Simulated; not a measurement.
## How much do the gradients of C with Al replacing C depend on the method?

Cell: a supercell of C (diamond type, Fd-3m) built from an entry of the Crystallography Open Database (COD), with the ions relaxed around the defect (PBE).

```
Al C
1.0
     0.00000    5.35011    5.35011
     5.35011    0.00000    5.35011
     5.35011    5.35011    0.00000
Al C
1 53
Cartesian
  0.0000 0.0000 0.0000
  1.8020 1.8020 0.0202
  3.5481 3.5481 0.0202
  1.8020 0.0202 1.8020
  3.5684 1.7817 1.7817
  5.3299 3.5481 1.8020
  3.5481 0.0202 3.5481
  5.3299 1.8020 3.5481
  7.1316 3.5686 3.5686
  0.0202 1.8020 1.8020
  1.7817 3.5684 1.7817
  3.5481 5.3299 1.8020
  1.7817 1.7817 3.5684
  3.5684 3.5684 3.5684
  5.3501 5.3501 3.5675
  3.5481 1.8020 5.3299
  5.3501 3.5675 5.3501
  7.1327 5.3501 5.3501
  0.0202 3.5481 3.5481
  1.8020 5.3299 3.5481
  3.5686 7.1316 3.5686
  1.8020 3.5481 5.3299
  3.5675 5.3501 5.3501
  5.3501 7.1327 5.3501
  3.5686 3.5686 7.1316
  5.3501 5.3501 7.1327
  7.1316 7.1316 7.1316
  1.0133 1.0133 1.0133
  2.6751 2.6751 0.8766
  4.3368 4.3368 1.0133
  2.6751 0.8766 2.6751
  4.4735 2.6751 2.6751
  6.2395 4.4607 2.6754
  4.3368 1.0133 4.3368
  6.2395 2.6754 4.4607
  8.0249 4.4607 4.4607
  0.8766 2.6751 2.6751
  2.6751 4.4735 2.6751
  4.4607 6.2395 2.6754
  2.6751 2.6751 4.4735
  4.4587 4.4587 4.4587
  6.2415 6.2415 4.4587
  4.4607 2.6754 6.2395
  6.2415 4.4587 6.2415
  8.0249 6.2395 6.2395
  1.0133 4.3368 4.3368
  2.6754 6.2395 4.4607
  4.4607 8.0249 4.4607
  2.6754 4.4607 6.2395
  4.4587 6.2415 6.2415
  6.2395 8.0249 6.2395
  4.4607 4.4607 8.0249
  6.2395 6.2395 8.0249
  8.0252 8.0252 8.0252
```

Sites (sets of like atoms) are named by element and the number of their first atom in this list.

First run. The numbers come from a DFT calculation (PBE, plane waves and PAW, scalar-relativistic, 420 eV cutoff, Γ-centred 3×3×3 k-points, Fermi–Dirac smearing 0.01 eV, cell charge -1).

| site | atom | V_zz (10²¹ V/m²) | η |
| --- | --- | --- | --- |
| Al | 1 | 0.00 | – |
| C2 | 2 | -0.84 | 0.54 |
| C5 | 5 | 0.073 | 0.00 |
| C9 | 9 | 0.10 | 0.00 |
| C15 | 15 | -0.067 | 0.80 |
| C28 | 28 | -5.97 | 0.00 |
| C29 | 29 | -0.75 | 0.94 |
| C33 | 33 | -0.11 | 0.89 |
| C41 | 41 | -0.094 | 0.00 |

Second run. The same atoms and settings, except that the functional is r2SCAN and the cutoff is 500 eV.

(1) What does the second run give?

Answers

(1) 

| site | atom | V_zz | η | change of V_zz |
| --- | --- | --- | --- | --- |
| Al | 1 | 0.00 | – | 0.00 |
| C2 | 2 | -0.86 | 0.55 | -0.02 |
| C5 | 5 | 0.079 | 0.00 | +0.01 |
| C9 | 9 | 0.11 | 0.00 | +0.01 |
| C15 | 15 | -0.069 | 0.76 | 0.00 |
| C28 | 28 | -6.28 | 0.00 | -0.31 |
| C29 | 29 | -0.76 | 0.94 | -0.01 |
| C33 | 33 | -0.11 | 0.95 | 0.00 |
| C41 | 41 | -0.098 | 0.00 | 0.00 |

The largest change of V_zz is on C28, from -5.97 to -6.28. In per cent, |V_zz| changes by +2 to +5 on C (all sites that start above 0.5). Other sites without a gradient aren't listed.

The defect repeats with the cell of 54 atoms, so it feels its images: sites between two images don't show the values beside a lone defect, and zeros or small values of η there can come from the images' arrangement. The relaxation keeps the site symmetry -43m of the start, so the impurity can't leave its site; a start off the site could end lower. A uniform background compensates the cell's charge.
For the first run: The cell keeps the host's lattice, where the PBE pressure is 15 GPa (in a charged cell this depends on the convention for the mean potential).
For the second run: The cell keeps the host's lattice, where the r2SCAN pressure is 11 GPa (in a charged cell this depends on the convention for the mean potential).

Run times: of two timed runs behind this (inputs of 54 atoms), the shorter took 60 s of wall time and the longer 84 s, on one thread of Arm Neoverse V2. Launch command: `dft run input.yaml --threads 1 --pin off --max-ram 3072MiB --backend cpu --events-out ev --progress --plain --runs-dir out`. The machines were shared, and the program was a development build.
